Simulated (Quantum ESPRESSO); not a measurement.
## ZrO2: phonons with PBE+D2+U

ZrO2:

```xyz
3
Lattice="0.0000 2.5451 2.5451 2.5451 0.0000 2.5451 2.5451 2.5451 0.0000" Properties=species:S:1:pos:R:3 pbc="T T T"
Zr    0.0000    0.0000    0.0000
O     3.8176    3.8176    3.8176
O     1.2725    1.2725    1.2725
```

Measurements of this composition are mostly on another form, of space group No. 14.

```
Program                  : Quantum ESPRESSO 7.5
Task                     : phonons
Functional               : PBE
Dispersion               : D2
Potentials or basis      : PseudoDojo 0.5 SR PBE stringent
Cutoff                   : 1252 eV
Density cutoff           : 5007 eV
k mesh                   : 4 × 4 × 4, shifted
Occupations              : fermi-dirac, width 0.05 eV
Spin                     : no spin polarisation
Hubbard terms            : Zr d U = 5 eV
Start of the occupations : default
Hubbard projectors       : atomic
Mixing beta              : 0.3
Most SCF iterations      : 120
SCF threshold            : 6e-10 Ry
```

```json
{
 "Pressure": "4.5 GPa",
 "Electronic dielectric tensor (diagonal)": "5.32",
 "Born charges (mean of the diagonal)": "Zr +5.38; O -2.69 e",
 "Highest phonon frequency at Γ, LO-TO splitting left out": "566 cm⁻¹",
 "Static dielectric tensor (diagonal)": "23.89"
}
```

Levels at points of the mesh, in eV from the valence-band top:
```tsv
k point	band 10	band 11	band 12	band 13	band 14	band 15
(0.12, 0.12, 0.12)	-0.55	-0.39	-0.39	4.75	4.75	7.34
```

Phonon frequencies in cm⁻¹ (negative: imaginary):
| q point | frequencies |
| --- | --- |
| (0.000, 0.000, 0.000) | 5 5 5 313 313 313 566 566 566 |

Electronic dielectric tensor:
```
5.32 0.00 0.00
0.00 5.32 0.00
0.00 0.00 5.32
```

Born effective charge tensors (e):
atom 1, Zr
```
5.38 0.00 0.00
0.00 5.38 0.00
0.00 0.00 5.38
```
atom 2, O
```
-2.69  0.00  0.00
 0.00 -2.69  0.00
 0.00  0.00 -2.69
```
atom 3, O
```
-2.69  0.00  0.00
 0.00 -2.69  0.00
 0.00  0.00 -2.69
```

Eigenvalues of the final occupation matrices:
| site | spin | trace | eigenvalues |
| --- | --- | --- | --- |
| Zr 1 4d | each | 2.04 | 0.25 0.25 0.51 0.51 0.51 |

Mode Grüneisen parameters of phonons at Γ, in order of frequency: n/a, n/a, n/a, 2.50, 2.50, 2.50, 1.37, 1.37, 1.37

Optical modes at Γ, degenerate ones joined, polar ones without the macroscopic field:
| cm⁻¹ | components | symmetry | active in | IR intensity, summed ((D/Å)²/amu) |
| --- | --- | --- | --- | --- |
| 313 | 3 | T1u | IR | 84.50 |
| 566 | 3 | T2g | Raman | 0.00 |

Zone-centre frequencies without and with the macroscopic field along z (cm⁻¹):
|  | optical modes in rising order |
| --- | --- |
| without | 313 313 313 566 566 566 |
| with the field | 313 313 566 566 566 664 |

Static dielectric tensor, electrons and zone-centre modes:
```
23.89  0.00  0.00
 0.00 23.89  0.00
 0.00  0.00 23.89
```

Frequencies at 99 % and 101 % of the volume (pressures 7.0 and 2.2 GPa), ions relaxed:
```tsv
mode	99 % (cm⁻¹)	101 % (cm⁻¹)	Grüneisen parameter
4	321.2	305.5	2.50
5	321.2	305.5	2.50
6	321.2	305.5	2.50
7	573.8	558.3	1.37
8	573.8	558.3	1.37
9	573.8	558.3	1.37
```

Run time: 9.4 min on 1 thread of Intel(R) Xeon(R) 6975P-C (Granite Rapids), with other jobs on the host, peak memory 0.11 GiB.

Caveat: the k mesh is coarse; the cell is more than 3 GPa from zero pressure, which shifts response properties; with a Hubbard term this threshold can leave some cm⁻¹.
